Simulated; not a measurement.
Hf2S: a faulty run and its cure

Someone meant to compute Hf2S with PBE, plane waves and PAW and wrote this input.

```yaml
crystal:
  lattice:
    - [3.3742737662, 0.0, 0.0]
    - [-1.6871368831, 2.9222068008, 0.0]
    - [0.0, 0.0, 11.71740703]
  atoms:
    - { symbol: Hf, position: [0.6778988706, 0.3414937414, 0.8998521734] }
    - { symbol: Hf, position: [0.275108346, 0.6651409164, 0.3939319152] }
    - { symbol: Hf, position: [0.7586061123, 0.389519775, 0.5909444488] }
    - { symbol: Hf, position: [0.3187982843, 0.671156299, 0.1024850446] }
    - { symbol: S, position: [-0.1487416896, -0.1593158223, 0.7488287696] }
    - { symbol: S, position: [-0.0162067437, -0.0583366406, 0.2641724761] }
basis:
  ecutwfc: 420
kpoints:
  mp_grid: { grid: [6, 6, 2] }
hamiltonian:
  xc: pbe
scf:
  occupations: { method: gaussian, width: 0.1 }
output:
  forces: true
  stress: true
  eigenvalues: true
relax:
  adjacent_minimum: "off"
  f_tol: 0.005
  max_steps: 3
  cell: { stress_tol: 0.05 }
```

Command:

```bash
dft run input.yaml --threads 1 --pin off --max-ram 2560MiB --backend cpu --events-out ev --progress --plain --runs-dir out
```

From the log (HF is the Harris–Foulkes energy, dr2 the density residual in eV):

```text
Initial density: superposition of atomic densities, corrected by the library's trained network
SCF iter   1: HF=-64693.583768 eV  Δρ=6.13e-3  dr2=6.18e-2
SCF iter   2: HF=-64693.578290 eV  Δρ=3.79e-3  dr2=2.25e-2
SCF iter   3: HF=-64693.576708 eV  Δρ=9.47e-4  dr2=2.98e-3
SCF iter   4: HF=-64693.575928 eV  Δρ=5.72e-4  dr2=9.95e-4
   ...
SCF 1 converged in 9 iterations: F = -64693.575757 eV  dr2 = 8.21e-8
relax step   1: F+E_penalty+E_count = -64693.57575698 eV  Δ(F+E_penalty+E_count) = +0.000e0 eV  max|allowed force component| = 4.077e0 eV/Å  Δτ_max = 0.0000 Å  P = +9.469 GPa  Ω = 115.537 Å³  (9 SCF iters, dr2 threshold 1.00e-7 eV, accepted)
Crystal: 6 atoms, lattice volume = 118.741 Å³
Basis set: ecut = 420 eV, 2323 PW (Γ), exchange–correlation on 48×48×160 points (8 copies of the dense FFT grid, shifted against one another)
Initial density: handed on by an earlier stage of this run
SCF 2 converged in 10 iterations: F = -64695.181076 eV  dr2 = 1.30e-7
relax step   2: F+E_penalty+E_count = -64695.18107595 eV  Δ(F+E_penalty+E_count) = -1.605e0 eV  max|allowed force component| = 1.738e0 eV/Å  Δτ_max = 0.1949 Å  P = +0.188 GPa  Ω = 118.741 Å³  energy of the carried Pulay correction = -8.612e-4 eV  (10 SCF iters, dr2 threshold 6.00e-7 eV, accepted)
Crystal: 6 atoms, lattice volume = 117.008 Å³
Basis set: ecut = 420 eV, 2299 PW (Γ), exchange–correlation on 48×48×160 points (8 copies of the dense FFT grid, shifted against one another)
eigensolver tolerance schedule calibrated: the retry pair's looser diagonalisation under-reported the residual by θ = 0.17 (0.21/decade); ethr = c·dr2/N_el runs at the constant in force after the calibration composes with the one it found (an armed cap, an earlier calibration), c = 2.2e-2
SCF iter  15: HF=-64695.665430 eV  Δρ=1.86e-7  dr2=2.29e-10
SCF iter  16: HF=-64695.665430 eV  Δρ=1.35e-7  dr2=5.18e-11
SCF iter  17: F=-64695.665430 eV  HF=-64695.665430 eV  Δρ=5.78e-8  dr2=1.15e-11
SCF 3 converged in 17 iterations: F = -64695.665430 eV  dr2 = 1.15e-11
relax step   3: F+E_penalty+E_count = -64695.66542994 eV  Δ(F+E_penalty+E_count) = -4.844e-1 eV  max|allowed force component| = 5.250e-1 eV/Å  Δτ_max = 0.1948 Å  P = +0.508 GPa  Ω = 117.008 Å³  energy of the carried Pulay correction = -3.983e-4 eV  (17 SCF iters, accepted)
Step failed. What follows is not a result of the run: it is the report of the last solve that finished, which converged after 17 SCF iterations.
Free energy (F): -64695.665430 eV
E sigma→0 (E₀):  -64695.658508 eV
Entropy (-TS):   -0.013844 eV (-2.307 meV/atom)
Fermi energy:    18.201286 eV
--- Forces (eV/Å), atoms counted from 1 ---
  atom   1  Hf    -0.11480539    -0.09822253     0.17551908
  atom   2  Hf     0.12745230    -0.26209611     0.22047266
  atom   3  Hf    -0.31493051    -0.17885561     0.09961614
  atom   4  Hf    -0.10039809    -0.05046887    -0.15541056
  atom   5  S      0.52504025     0.46292146    -0.20382918
  atom   6  S     -0.12235851     0.12672189    -0.13637033
--- Stress (GPa, compression-positive) ---
        0.227214      -0.971242       1.321617
       -0.971242       1.249450       0.125559
        1.321617       0.125559      -0.080852
  P = ⅓ Tr σ = 0.4653 GPa (4.653 kbar)
```

**Question.** Why did this happen?

**Answer.** The fault is a relaxation cut at too few steps. Forces or stress still stood over their tolerances at the last step allowed. The cure is more steps.

Mended input, as a difference:

```diff
 relax:
-  max_steps: 3
+  max_steps: 100
```

With the mended input the run converges and gives a pressure of 0.00 GPa, a largest force of 0.002 eV/Å, no gap.

The mended run took 3.6 min on 1 thread of Intel(R) Xeon(R) Platinum 8259CL CPU @ 2.50GHz (Skylake/Cascade Lake), on a shared host, peak memory 0.59 GiB.